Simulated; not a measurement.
Crystal: CaHg.

```
Hg Ca
1.0
     3.75465    0.00000    0.00000
     0.00000    3.75465    0.00000
     0.00000    0.00000    3.75465
Hg Ca
1 1
Cartesian
  1.8773 1.8773 1.8773
  0.0000 0.0000 0.0000
```

The cell comes from a database or a generator and needn't be the stable form of this composition.

| Property | Result |
| --- | --- |
| Program | unnamed code |
| Task | relaxation of cell and atoms |
| Functional | LDA |
| Potentials or basis | built-in PAW |
| Cutoff | 420 eV (not typed: the program's choice for these potentials) |
| k mesh | 7 × 7 × 7 |
| Occupations | fermi-dirac, width 0.05 eV |
| Spin | no spin polarisation |

At the start: volume 26.47 Å³/atom.

Task: How do energy, volume and symmetry change on relaxing?

Result: It ends after 4 steps and the volume is 24.48 Å³/atom (-7.5 %); space group Pm-3m (No. 221, to 0.05 Å).

Step by step:
```csv
step,energy change (eV),largest force (eV/Å),volume (Å³)
1,0.0000,0.0000,52.93
2,-0.0437,0.0000,49.02
3,-0.0437,0.0000,48.96
4,-0.0433,0.0000,48.96
```

Final structure:
```yaml
crystal:
  lattice:
    - [3.65841, 0.00000, 0.00000]
    - [0.00000, 3.65841, 0.00000]
    - [0.00000, 0.00000, 3.65841]
  atoms:
    - { symbol: Hg, position: [0.50000, 0.50000, 0.50000] }
    - { symbol: Ca, position: [0.00000, 0.00000, 0.00000] }
```

Caveat: the plane-wave basis is chosen anew once the cell has moved, so the energies of steps on either side of that aren't comparable; the PAW data sets come from PBE, with cores solved anew for the run's functional, which leaves a small shift of forces and pressure.

Time and hardware: the LDA cell relaxation behind this (2 atoms in its input) took 2.8 s of wall time on 2 threads of Arm Neoverse V2, with a peak memory of 0.3 GiB. The command was `dft run input.yaml --threads 2 --pin off --max-ram 5632MiB --backend cpu --events-out ev --progress --plain --runs-dir out`. The host was shared with other jobs. The program was a development build.
